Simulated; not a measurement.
## TiRh: enthalpy under pressure, worked through

Level of theory: DFT PBE, scalar-relativistic, plane waves, PAW. (420 eV cutoff, 14×14×12 k-mesh, Gaussian smearing of 0.10 eV, no spin polarisation)

Starting point, cell and atoms relaxed:

```
CELL_PARAMETERS angstrom
2.96601 0.00000 0.00000
0.00000 2.96601 0.00000
0.00000 0.00000 3.40660
ATOMIC_POSITIONS crystal
Ti 0.50000 0.50000 0.50000
Rh 0.00000 0.00000 0.00000
```

Cell and atoms were relaxed at each target pressure within the start's symmetry (P4/mmm), at zero temperature; other phases can be more stable under pressure. H = E + PV with P the target; E is the free energy at the smearing used, whose derivative the pressure is, per atom and counted from zero pressure. The mesh named is that at zero pressure; some other pressures ran on another.

```
P (GPa) V (Å³/atom) E − E0 (meV) H − H0 (meV)
      0       14.984           0.0           0.0
      3       14.760           2.0         278.4
      8       14.415          13.7         733.5
     15       13.998          43.4        1353.9
     30       13.274         143.5        2629.1
     60       12.230         430.4        5010.5
```

Thermodynamics gives dH/dP = V along a relaxed path. Integrate V over P by the trapezoid rule and compare with the computed enthalpies.

With 1 eV/Å³ = 160.22 GPa, each step adds the mean volume times ΔP / 160.22:
```
P (GPa)  ∫V dP (meV) H − H0 (meV) difference (meV)
      3        278.5         278.4               0.1
      8        733.7         733.5               0.2
     15       1354.4        1353.9               0.5
     30       2631.0        2629.1               2.0
     60       5018.8        5010.5               8.3
```

V(P) curves upward, so the trapezoid rule runs high; integrating a smooth curve through the same points puts that excess at about 7.9 meV at 60 GPa, against the 8.3 meV found.

At 60 GPa, how much of the enthalpy change is stored energy and how much is the PV term?

E rises by 430 meV/atom and PV is 60 × 12.230 / 160.22 = 4580 meV/atom, so PV makes 91 % of ΔH. So between rival structures at high pressure a small difference in volume can outweigh the difference in energy: 1 % of this volume is worth 45.8 meV/atom at this pressure.

What bulk modulus do the lowest pressures give?

From the pressures that the runs reached, -3.04 GPa (15.235 Å³) and 2.95 GPa (14.760 Å³), B = −ΔP/Δln V = 5.99 / 0.0317 = 189 GPa, a mean over that range.

Cost: 7 of the runs behind this (inputs of 2 atoms) took 29 to 52 s of wall time each (median 31 s), on one thread of Arm Neoverse V2 (where recorded). Of these: PBE cell relaxation, 34 s. Some hosts were shared, and the program was a development build.
